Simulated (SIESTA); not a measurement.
**FeSb2 under changes of volume**

One of the cells (20.220 Å³/atom); the others are scaled copies at fixed shape and fractional positions:

```
Sb Fe
1.0
     5.82300    0.00000    0.00000
     0.00000    6.52300    0.00000
     0.00000    0.00000    3.19400
Sb Fe
4 2
Direct
  0.31180 0.14370 0.50000
  0.68820 0.85630 0.50000
  0.81180 0.35630 0.00000
  0.18820 0.64370 0.00000
  0.50000 0.50000 0.50000
  0.00000 0.00000 0.00000
```

| Item | Value |
| --- | --- |
| Program | SIESTA 5.4.2 |
| Functional | PBE |
| Potentials or basis | PseudoDojo 0.4 standard (PBE files) |
| Basis | SZ (energy shift 0.002 Ry) |
| Grid cutoff | 800 Ry |
| Energy shift | 0.002 Ry |
| k mesh | 4 × 3 × 6 |
| Occupations | fermi-dirac, width 0.05 eV |
| Spin | collinear spin, ferromagnetic start |
| Starting moments | [0.0, 0.0, 0.0, 0.0, 3.0, 3.0] μB |

```csv
volume (Å³/atom),energy over the lowest point (meV/atom),pressure (GPa),moment (μB per cell),largest force (eV/Å)
19.007,272.19,27.7,2.17,0.356
19.411,206.87,24.0,2.24,0.351
19.815,?,?,?,?
20.220,102.67,17.5,2.28,0.354
20.624,62.11,14.8,2.31,0.366
21.029,28.21,12.4,2.38,0.363
21.433,0.00,10.3,2.51,0.358
```

What does the run at 19.815 Å³/atom give?

Energy over the lowest point 150.64 meV/atom; pressure 20.6 GPa; moment 2.26 μB per cell; largest force 0.361 eV/Å.

Worked out: A Birch-Murnaghan fit of order 3 (a polynomial in V^(-2/3)) to the other rows has no minimum within the range. It gives 150.70 meV/atom at 19.815 Å³/atom, against the run's 150.64, and -dE/dV = 20.6 GPa, against 20.6. A parabola through the other rows of the moment, of slope 0.083 μB per Å³/atom there, gives 2.23 μB, against the run's 2.26.

Energies are extrapolated to zero smearing.

Caveats: the basis has no polarisation orbitals; short orbitals over semicore shells can move pressures by several GPa; the basis of atomic orbitals isn't converged, which shifts pressures, moduli and gaps; only a ferromagnetic start was run, and an antiferromagnetic order may lie lower in energy.

Cost: 7 timed runs behind this (PBE single point; inputs of 6 atoms) took 1.7 to 2.8 min of wall time each (median 2.3 min), on one thread of Arm Neoverse V1. Launch command of the longest: `siesta FeSb2.fdf > FeSb2.out 2>&1`. The hosts were shared, so the times are rough.
